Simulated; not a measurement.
# Li6PS5I: field gradients at two levels of theory

Cell: a computed structure from the Materials Project (it need not be an observed phase), taken as it stands.

```
Li P S I
1.0
     0.00000    5.17652    5.17652
     5.17652    0.00000    5.17652
     5.17652    5.17652    0.00000
Li P S I
6 1 5 1
Direct
  0.97671 0.52329 0.97671
  0.52329 0.97671 0.52329
  0.97671 0.97671 0.52329
  0.52329 0.52329 0.97671
  0.97671 0.52329 0.52329
  0.52329 0.97671 0.97671
  0.50000 0.50000 0.50000
  0.38519 0.38519 0.84442
  0.38519 0.38519 0.38519
  0.84442 0.38519 0.38519
  0.38519 0.84442 0.38519
  0.75000 0.75000 0.75000
  0.00000 0.00000 0.00000
```

Atom numbers follow the list; atoms alike are taken as one site, whose name carries the number of the first.

First run. The numbers come from a DFT calculation (PBE, plane waves and PAW, scalar-relativistic, 420 eV cutoff, Γ-centred 5×5×5 k-points, Fermi–Dirac smearing 0.02 eV).

```
site  atom  V_zz (10²¹ V/m²)     η
  Li     1              0.20  0.42
  S8     8              20.2  0.00
```

Second run. The same atoms and settings, except that spin–orbit coupling is included (fully relativistic PAW files).

Q: Given the first result, estimate the second.

A: 

```tsv
site	atom	V_zz	η	change of V_zz
Li	1	0.20	0.42	0.00
S8	8	20.2	0.00	-0.01
```

No V_zz moves by more than 0.01. Sites without a gradient aren't listed.

With these PAW files V_zz is typically within 2 to 3 % of all-electron values, but misses above 10 % occur on Li.

Of two timed runs behind this (inputs of 13 atoms), the shorter took 15 s of wall time and the longer 2.2 min, on one thread of Arm Neoverse V2. Launch command: `dft run input.yaml --threads 1 --pin off --max-ram 2560MiB --backend cpu --events-out ev --progress --plain --runs-dir out`. The hosts were shared, and the program was a development build.
